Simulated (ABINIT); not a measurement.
SrC2:

```
CELL_PARAMETERS angstrom
-2.05715 2.05715 3.38300
2.05715 -2.05715 3.38300
2.05715 2.05715 -3.38300
ATOMIC_POSITIONS crystal
Sr 0.00000 0.00000 0.00000
C 0.58800 0.58800 0.00000
C 0.41200 0.41200 0.00000
```

- Program: ABINIT 10.8.3 (patched build)
- Task: relaxation of cell and atoms
- Functional: PBEsol
- Potentials or basis: PseudoDojo NC SR PBEsol v0.4.1 standard
- Cutoff: 1116 eV
- k mesh: 7 × 7 × 7
- Occupations: fermi-dirac, width 0.05 eV
- Spin: no spin polarisation

At the start: pressure 5.3 GPa; volume 19.09 Å³/atom.

Q: How do energy, volume and symmetry change on relaxing?

A: Over 14 steps the energy falls by 80.6 meV/atom and the volume is 18.45 Å³/atom (-3.4 %); space group I4/mmm (No. 139, to 0.05 Å).

The path:
| step | energy change (eV) | largest force (eV/Å) | pressure (GPa) | volume (Å³) |
| --- | --- | --- | --- | --- |
| 1 | 0.0000 | 6.8506 | 5.27 | 57.27 |
| 2 | 0.0609 | 5.3355 | -8.38 | 58.18 |
| 3 | -0.2184 | 1.2709 | -3.14 | 57.38 |
| 4 | -0.2335 | 0.5251 | -0.78 | 56.86 |
| 5 | -0.2364 | 0.1401 | -1.05 | 56.71 |
| 6 | -0.2395 | 0.1410 | -0.88 | 56.18 |
| 7 | -0.2412 | 0.1660 | -0.34 | 55.57 |
| 8 | -0.2415 | 0.0627 | -0.06 | 55.39 |
| 9 | -0.2416 | 0.0046 | 0.02 | 55.37 |
| 10 | -0.2416 | 0.0250 | 0.05 | 55.36 |
| 11 | -0.2416 | 0.0322 | 0.04 | 55.35 |
| 12 | -0.2416 | 0.0139 | 0.02 | 55.35 |
| 13 | -0.2416 | 0.0020 | 0.00 | 55.35 |
| 14 | -0.2417 | 0.0001 | 0.00 | 55.35 |

Final structure:
```
Sr C
1.0
    -2.02556    2.02556    3.37239
     2.02556   -2.02556    3.37239
     2.02556    2.02556   -3.37239
Sr C
1 2
Direct
  0.00000 0.00000 0.00000
  0.59357 0.59357 0.00000
  0.40643 0.40643 0.00000
```

Timing: a run of the PBEsol cell relaxation behind this (3 atoms in its input) took 7 min (wall time) on 4 MPI ranks of Arm Neoverse V1. The command was `mpirun --bind-to none -np 4 abinit run.abi > log 2>&1`. The host was shared, so the time is rough.
